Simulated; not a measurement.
## BiO: the effect of functional

Crystal: BiO.

```xyz
2
Lattice="2.0391 1.1773 3.1836 -2.0391 1.1773 3.1836 0.0000 -2.3546 3.1836" Properties=species:S:1:pos:R:3 pbc="T T T"
Bi    0.0000    0.0000    0.0695
O     0.0000    0.0000    2.5570
```

The cell comes from a database or a generator and needn't be the stable form of this composition.

The cell isn't the ideal one: volume scaled by 1.06.

Alike in all runs:

| Item | Value |
| --- | --- |
| Program | unnamed code |
| Task | single point |
| Potentials or basis | all-electron LAPW, scalar-relativistic |
| Cutoff | 283 eV (chosen from the basis error) |
| Basis error allowed | 0.001 eV/atom |
| k mesh | 8 × 8 × 8 |
| Occupations | fermi-dirac, width 0.05 eV |
| Spin | no spin polarisation |

| functional | pressure (GPa) |
| --- | --- |
| LDA | -8.6 |
| PBEsol | -6.7 |
| r2SCAN | ? |

Question: What does the run with functional r2SCAN give?

Answer: Pressure -5.9 GPa.

Caveats: an odd number of electrons without spin polarisation forces a metal; a magnetic or distorted state may lie lower.

Runs at the PBE level aren't shown here.

Wall times with 2 atoms in the input: LDA single point, 58 s; PBEsol single point, 64 s; r2SCAN single point, 76 s. They ran on one thread of Arm Neoverse N1. The times give a sense of scale, and aren't a controlled comparison. The hosts were shared, so the times are rough. The program was a development build.
